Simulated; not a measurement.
Crystal: EuMg2Sb2.

```
Eu Sb Mg
1.0
     4.69500    0.00000    0.00000
    -2.34750    4.06599    0.00000
     0.00000    0.00000    7.72400
Eu Sb Mg
1 2 2
Direct
  0.00000 0.00000 0.00000
  0.33333 0.66667 0.25290
  0.66667 0.33333 0.74710
  0.66667 0.33333 0.36920
  0.33333 0.66667 0.63080
```

Base run:

* Program: an electronic-structure code
* Functional: r2SCAN
* Potentials or basis: built-in PAW
* Cutoff: 500 eV (not typed: the program's choice for these potentials)
* k mesh: 7 × 7 × 4
* Occupations: fermi-dirac, width 0.05 eV
* Spin: collinear spin, ferromagnetic start
* Starting moments: [7.0, 0.0, 0.0, 0.0, 0.0] μB

Its results: band gap on the k mesh 0.13 eV, indirect (least direct gap 0.34 eV); pressure 0.1 GPa; net moment 7.00 μB per cell; site moments Eu +6.92; Sb -0.03; Mg -0.01 μB; largest force 0.033 eV/Å.

The run is repeated on the same cell with these changes: functional from r2SCAN to LDA; cutoff from 500 eV (not typed: the program's choice for these potentials) to 420 eV (not typed: the program's choice for these potentials). What comes out?

Band gap on the k mesh none (metal or under the smearing width); pressure -2.8 GPa; net moment 7.00 μB per cell; site moments Eu +6.85; Sb -0.02; Mg -0.00 μB; largest force 0.150 eV/Å.

r2SCAN gives the wider gap, since meta-GGAs in the generalised Kohn-Sham scheme recover part of the derivative discontinuity.

Caveats: spin-orbit coupling is left out, which moves the levels of the heavy elements; a cell with one magnetic atom can't hold antiferromagnetic order, which such compounds often take; without U or exact exchange the f levels are misplaced, which can close gaps and shift moments and volumes; the PAW data sets come from PBE, with cores solved anew for the run's functional, which leaves a small shift of forces and pressure; the density of states is complete only up to the lowest level of the last band computed; the magnetic or orbital state may not be the lowest (some runs); odd divisions of the mesh miss points on the zone boundary, where band edges often lie, so the gap on the mesh can be too wide (some runs).

A k mesh can miss the band edges.

Of two timed runs behind this (inputs of 5 atoms), the shorter took 41 s of wall time and the longer 87 s, on 2 threads of Arm Neoverse V2. Launch command: `dft run input.yaml --threads 2 --pin off --max-ram 5632MiB --backend cpu --events-out ev --progress --plain --runs-dir out`. The hosts were shared, and the program was a development build.
